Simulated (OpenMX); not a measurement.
GaP in OpenMX: convergence with VNA

Input of the first run (VNA 1 3); the others differ in this setting and in those tied to it:

The input GaP.dat:

```
System.CurrrentDirectory             ./
System.Name                          GaP
DATA.PATH                            ./DFT_DATA13
level.of.stdout                      1
level.of.fileout                     1
Species.Number                       2
<Definition.of.Atomic.Species
  Ga  Ga7.0-s2p2d1           Ga_CA13
  P   P7.0-s2p2d1            P_CA13
Definition.of.Atomic.Species>

Atoms.Number                         2
Atoms.SpeciesAndCoordinates.Unit     FRAC
<Atoms.SpeciesAndCoordinates
    1  Ga   -0.0504290000    0.0088610000   -0.0060350000   6.500  6.500
    2  P     0.7725700000    0.7340590000    0.7616460000   2.500  2.500
Atoms.SpeciesAndCoordinates>

Atoms.UnitVectors.Unit               Ang
<Atoms.UnitVectors
     0.0000000000    2.7252500000    2.7252500000
     2.7252500000    0.0000000000    2.7252500000
     2.7252500000    2.7252500000    0.0000000000
Atoms.UnitVectors>

scf.XcType                           LDA
scf.SpinPolarization                 off
scf.ElectronicTemperature            580.226
scf.energycutoff                     500.0
scf.maxIter                          100
scf.EigenvalueSolver                 band
scf.Kgrid                            7 7 7
scf.Mixing.Type                      rmm-diisk
scf.Init.Mixing.Weight               0.05
scf.Min.Mixing.Weight                0.001
scf.Max.Mixing.Weight                0.3
scf.Mixing.History                   25
scf.Mixing.StartPulay                8
scf.criterion                        1.0e-8
scf.stress.tensor                    on
MD.Type                              nomd
scf.BufferL.VNA                      1
scf.RadialF.VNA                      3
```

Potentials or basis: OpenMX 2013 LDA set, Ga7.0-s2p2d1, P7.0-s2p2d1, grid cutoff 500 Ry.

Run with:

```bash
$ openmx GaP.dat -nt 1 > GaP.std
```

The cell isn't the ideal one: atoms moved at random, drawn with an rms of 0.15 Å.

Hardware: 1 thread of Arm Neoverse V2, on a shared host.

Q: The values tried are 1 3, 2 4, 3 6, 4 8, 5 10, 6 12, 6 16, loosest first. From which on does the energy stay within 1 meV/atom of the tightest run that finished?

A: From 4 8 on.

```tsv
VNA	energy less the tightest run, at zero smearing (meV/atom)	pressure (GPa)	largest force (eV/Å)	gap on the mesh (eV)	SCF cycles	CPU time (s)	peak memory (GiB)
1 3	31.50	3.54	3.104	0.530	17	33	0.55
2 4	25.52	2.92	3.128	0.530	17	33	0.55
3 6	4.82	2.56	3.183	0.520	17	34	0.55
4 8	0.10	2.50	3.177	0.525	17	35	0.6
5 10	-0.26	2.48	3.177	0.524	17	36	0.58
6 12	0.20	2.49	3.179	0.525	17	39	0.64
6 16	0.00	2.48	3.179	0.525	17	41	0.6
```

Against the tightest run, the pressure stays within 0.1 GPa from 3 6 on; the largest force stays within 0.005 eV/Å from 3 6 on; the gap on the mesh stays within 0.01 eV from 1 3 on. The tightest run that finished is the yardstick and may itself not be fully converged.

Caveat, for the tightest run too: an odd mesh through Γ misses points on the zone boundary, where band edges often lie; the basis of atomic orbitals isn't converged, which shifts pressures, moduli and gaps.
